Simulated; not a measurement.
# Stress against strain in GaP

```yaml
crystal:
  lattice:
    - [0.00000, 2.72525, 2.72525]
    - [2.72525, 0.00000, 2.72525]
    - [2.72525, 2.72525, 0.00000]
  atoms:
    - { symbol: Ga, position: [0.00000, 0.00000, 0.00000] }
    - { symbol: P, position: [0.75000, 0.75000, 0.75000] }
```

Atoms are numbered in the order listed.

The geometry is COD entry 9008846, unchecked; take it as a test cell.

Method: DFT, LDA, all-electron LAPW, scalar-relativistic.

The runs use a Γ-centred 10×10×10 k mesh, Fermi–Dirac smearing of 0.05 eV, basis error target 0.5 meV/atom, no spin polarisation.

The strain is applied along the Cartesian axes of the cell as listed (γ is the engineering shear, twice εxy = εyz = εzx). Fractional coordinates are held (clamped ions).

σ is the change of stress from the unstrained cell, whose pressure is -2.73 GPa (positive in compression); in σ tension is positive, so slopes are stress–strain coefficients at that pressure.

Only quantities that a quadratic follows smoothly over the whole series are listed; rougher ones are left out.

```csv
γ,σxy (GPa)
-0.0300,-2.79
-0.0100,-0.89
0.0000,0.00
0.0100,0.85
0.0200,1.66
0.0300,2.44
```

(1) Fit the series and read off the stiffness at zero strain.

(2) One run, at γ = -0.0200, is withheld. Predict its row.

Results:

(1) Least-squares fits y = p0 + p1 x + p2 x² to the rows give σxy (GPa): p1 = 87.1, p2 = -190. So C44 (clamped ions) = 87 GPa.

(2) The fits give -1.82; the run gave -1.81.

Time and hardware: 7 timed runs behind this (inputs of 2 atoms) took 22 to 36 s of wall time each (median 35 s), on one thread of Arm Neoverse V2 or Intel Xeon Platinum 8375C (Ice Lake). Launch command: `dft run input.yaml --threads 1 --pin off --max-ram 3072MiB --backend cpu --events-out ev --progress --plain --runs-dir out`. The hosts were shared, and the program was a development build.
